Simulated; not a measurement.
## SiO2: the gap under strain

SiO2, C222_1, a = 4.897 Å, b = 8.805 Å, c = 8.132 Å. This isn't the usual stable structure of the compound. The program: LDA, PAW, 420 eV, Γ-centred 6×4×6 mesh on 12 atoms, Gaussian smearing 0.02 eV; no spin polarisation. Series: biaxial strain in the a-b plane, c and atoms relaxed; x is the strain in per cent. The axes a, b, c are those of the computed cell (4.897, 8.132, 5.037 Å), along [-1 0 0], [0 0 -1], [1 -1 0] of the cell named above. The gap is sought over the whole zone.

```tsv
x (%)	gap y (eV)
-2.0	5.599
-1.0	?
0.0	5.554
1.0	5.523
2.0	5.476
```

Task: Fit y = E0 + c1 x + c2 x² to the other rows, give the deformation potential for this strain, and predict the missing gap.

Result: Least squares on the rows shown. y = 5.5557 − 0.030468 x − 0.0044773 x². The deformation potential is 100 c1 = -3.05 eV per unit strain. At x = -1.0 the fit asked for gives 5.582 eV. The run gave 5.578 eV, so the fit is 0.004 eV too high, a small miss on the scale of the series. Note that a band edge changes its point in the zone among the fitted rows.

Semilocal functionals give gaps under the measured ones; changes of the gap mostly carry over better.

Run times: 10 of the runs behind this (inputs of 12 atoms) needed 21 s to 1.7 min of wall time each (median 53 s), on 2 threads of Arm Neoverse V1 or Intel Xeon 6975P-C (Granite Rapids). The hosts were shared with other jobs. The program was a development build.
